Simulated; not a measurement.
## ZrO2: P on a Zr site

All numbers are calculated (PBEsol, collinear spin where a state has unpaired electrons to hold, no spin-orbit coupling; PAW set soft_2, 420 eV, k-mesh 2×2×2 shifted by half a step), not measured.

The relaxed host crystal (Kohn–Sham gap 3.59 eV over the whole zone):

```
Zr O
1.0
     5.12821    0.00000   -0.00738
     0.00000    5.21126    0.00000
    -0.87702    0.00000    5.22234
Zr O
4 8
Direct
  0.72281 0.95676 0.79061
  0.72281 0.54324 0.29061
  0.27719 0.45676 0.70939
  0.27719 0.04324 0.20939
  0.07003 0.16343 0.84125
  0.07003 0.33657 0.34125
  0.55139 0.25773 0.02034
  0.44861 0.75773 0.47966
  0.55139 0.24227 0.52034
  0.44861 0.74227 0.97966
  0.92997 0.66343 0.65875
  0.92997 0.83657 0.15875
```

Supercell of 24 atoms, rows of the matrix [[-1,0,-1],[1,1,0],[1,-1,0]] times the cell vectors; P on a Zr site at (0.723, 0.957, 0.791) in fractions of the cell above. Atoms are relaxed at the host's cell; charged cells sit in a uniform background. The cell loses 1 of its 8 Zr, so this is a heavily doped crystal.

Nearest atoms to the P atom: in the perfect crystal O 2.05 Å, O 2.06 Å, O 2.15 Å, O 2.15 Å, O 2.17 Å, O 2.23 Å, O 2.25 Å; charge +1: O 1.53 Å, O 1.55 Å, O 1.57 Å, O 1.58 Å, Zr 2.84 Å, O 2.94 Å; charge 0: O 1.58 Å, O 1.58 Å, O 1.60 Å, O 2.62 Å, O 2.72 Å, O 2.73 Å, O 2.87 Å.

The largest move of an atom from its ideal place is 0.9 Å at charge +1, 0.7 Å at charge 0, so the cell at charge +1 rearranged and didn't merely relax.

```csv
charge,moment of the cell (μB),moment on P (μB),gap of the cell on the mesh (eV),carriers
+1,0.00,0.00,4.14,none in the bands
0,1.00,0.13,1.09,none in the bands
```

On this mesh the host's own supercell has a gap of 3.87 eV.

Formation energy of the neutral defect: 6.60 eV, taking atoms from and to the elements' standard states (no corrections for gases), so it belongs to those chemical potentials alone.

Relaxed cell at charge 0:

```
ZrO2 P_Zr charge 0
1.0
    -4.2512    0.0000   -5.2150
     5.1282    5.2113   -0.0074
     5.1282   -5.2113   -0.0074
P Zr O
1 7 16
Direct
  0.1650 0.4698 0.5446
  0.2121 0.9448 0.9846
  0.7170 0.4859 0.9426
  0.7088 0.9744 0.4400
  0.3013 0.0305 0.5520
  0.2851 0.5119 0.0662
  0.7965 0.0577 0.0144
  0.7688 0.5583 0.5101
  0.1600 0.6834 0.5370
  0.1549 0.1956 0.0181
  0.6577 0.0222 0.6916
  0.6463 0.5152 0.1892
  0.9724 0.3916 0.1196
  0.9847 0.8872 0.6354
  0.5428 0.3539 0.6148
  0.5154 0.8602 0.0987
  0.4781 0.1363 0.8897
  0.4893 0.6458 0.3897
  0.0060 0.0847 0.3556
  0.0256 0.6089 0.8597
  0.3305 0.4768 0.7816
  0.3586 0.9837 0.3056
  0.8481 0.8018 0.9715
  0.8750 0.3192 0.4875
```

Caveats: semilocal functionals make gaps too small, which shifts levels too; small supercell, so energies and levels can be off by tenths of an eV; only one start was made, so other minima are possible.

Time and hardware: 6 of the runs behind this took 1.1 to 60 s of wall time each (median 18 s), on 8 threads of Intel Xeon Platinum 8581C (Emerald Rapids). Of these: PBEsol single point (24 atoms), 1.1 s; PBEsol cell relaxation (12 atoms), 14 s; PBEsol relaxation (2 runs, 24 atoms), 22 to 41 s each; PBEsol phonon run, 60 s. Launch command: `dft run input.yaml --threads 8 --pin off --max-ram 16384MiB --backend cpu --events-out ev --progress --plain --runs-dir out`. This isn't a like-for-like benchmark. The machines were shared, and the program was a development build.
